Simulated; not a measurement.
TaRu (Cmmm), symmetry broken, then relaxed

Method: DFT PBEsol, scalar-relativistic, plane waves, PAW. Settings: plane waves to 420 eV, k-mesh 8×8×8 (Γ-centred), Gaussian smearing 0.15 eV. Spin–orbit coupling is left out, which can shift energies with elements as heavy as these. No spin polarisation. Energies are free energies at this smearing, counted from the undisturbed cell; pressure is positive in compression.

Zero of the scan (relaxed at this level; it needn't be the usual structure):

```
CELL_PARAMETERS angstrom
4.27548 0.00000 -3.38997
-4.27548 0.00000 -3.38997
0.00000 4.27648 3.38997
ATOMIC_POSITIONS crystal
Ta 0.00000 0.00000 0.50000
Ta 0.50000 0.00000 0.00000
Ta 0.00000 0.50000 0.00000
Ta 0.50000 0.50000 0.50000
Ru 0.50000 0.00000 0.50000
Ru 0.00000 0.00000 0.00000
Ru 0.50000 0.50000 0.00000
Ru 0.00000 0.50000 0.50000
```

The atoms are displaced (Å, in the unstrained cell):

| atom | ux | uy | uz |
| --- | --- | --- | --- |
| Ta1 | 0.017 | 0.007 | 0.007 |
| Ta2 | 0.017 | 0.007 | 0.007 |
| Ta3 | 0.017 | 0.007 | 0.007 |
| Ta4 | 0.017 | 0.007 | 0.007 |
| Ru5 | -0.017 | -0.007 | -0.007 |
| Ru6 | -0.017 | -0.007 | -0.007 |
| Ru7 | -0.017 | -0.007 | -0.007 |
| Ru8 | -0.017 | -0.007 | -0.007 |

Cell and atoms are then relaxed.

Does the relaxation return to the undisturbed structure?

Yes (up to a choice of domain or origin): same space group and volume, and an energy 0.0 meV/atom from it. The disturbance itself cost 2.2 meV/atom. The final space group reads P4/mmm (tolerance 0.05 Å) and the volume changes by -0.03 %.

Final structure:

```
Ta Ru
1.0
     4.27976    0.00006   -3.38314
    -4.27968   -0.00003   -3.38303
     0.00000    4.27977    3.38306
Ta Ru
4 4
Direct
  0.99999 0.00000 0.50000
  0.49999 0.00000 0.00000
  0.99999 0.50000 0.00000
  0.49999 0.50000 0.50000
  0.50001 0.00000 0.50000
  0.00001 0.00000 0.00000
  0.50001 0.50000 0.00000
  0.00001 0.50000 0.50000
```

The relaxation, step by step (energy from the first step; small jumps at an unchanged geometry come where the plane waves are selected anew for the new cell):

| step | ΔE (meV/atom) | largest force component (eV/Å) | pressure (GPa) |
| --- | --- | --- | --- |
| 1 | 0.0 | 0.198 | 0.07 |
| 2 | -2.2 | 0.019 | 0.08 |
| 3 | -2.2 | 0.011 | -0.09 |
| 4 | -2.3 | 0.000 | 0.01 |
| 5 | -2.3 | 0.000 | 0.01 |

Cost: 3 runs of about 22 core-minutes in all, on Arm Neoverse V2 (shared hosts).